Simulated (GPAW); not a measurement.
KI:

```
I K
1.0
     0.00000    3.53277    3.53277
     3.53277    0.00000    3.53277
     3.53277    3.53277    0.00000
I K
1 1
Direct
  0.50000 0.50000 0.50000
  0.00000 0.00000 0.00000
```

```yaml
Program: GPAW 26.7.0
Task: relaxation of cell and atoms
Functional: LDA
Potentials_or_basis: the program's PAW data sets (release 1.2.1) made for this functional
Cutoff: 600 eV
Basis: pw
k_mesh: 7 × 7 × 7
Occupations: fermi-dirac, width 0.05 eV
Spin: no spin polarisation
```

At the start: pressure -1.3 GPa; volume 44.09 Å³/atom.

Task: How do energy, volume and symmetry change on relaxing?

Result: Over 4 steps the energy falls by 20.5 meV/atom and the volume is 39.70 Å³/atom (-10.0 %); space group Fm-3m (No. 225, to 0.05 Å).

Step by step:
| step | energy change (eV) | largest force (eV/Å) | pressure (GPa) | volume (Å³) |
| --- | --- | --- | --- | --- |
| 1 | 0.0000 | 0.0000 | -1.32 | 88.18 |
| 2 | -0.0055 | 0.0000 | -1.25 | 87.50 |
| 3 | -0.0395 | 0.0000 | 0.32 | 77.67 |
| 4 | -0.0410 | 0.0000 | -0.05 | 79.41 |

Final structure:
```
CELL_PARAMETERS angstrom
0.00000 3.41146 3.41146
3.41146 0.00000 3.41146
3.41146 3.41146 0.00000
ATOMIC_POSITIONS crystal
I 0.50000 0.50000 0.50000
K 0.00000 0.00000 0.00000
```

Caveat: the real-space grid changes only in steps as the cell moves.

The LDA cell relaxation behind this (2 atoms in its input) took 70 s (wall time) on one thread of Arm Neoverse V1. The host was shared with other jobs, which can slow a run.
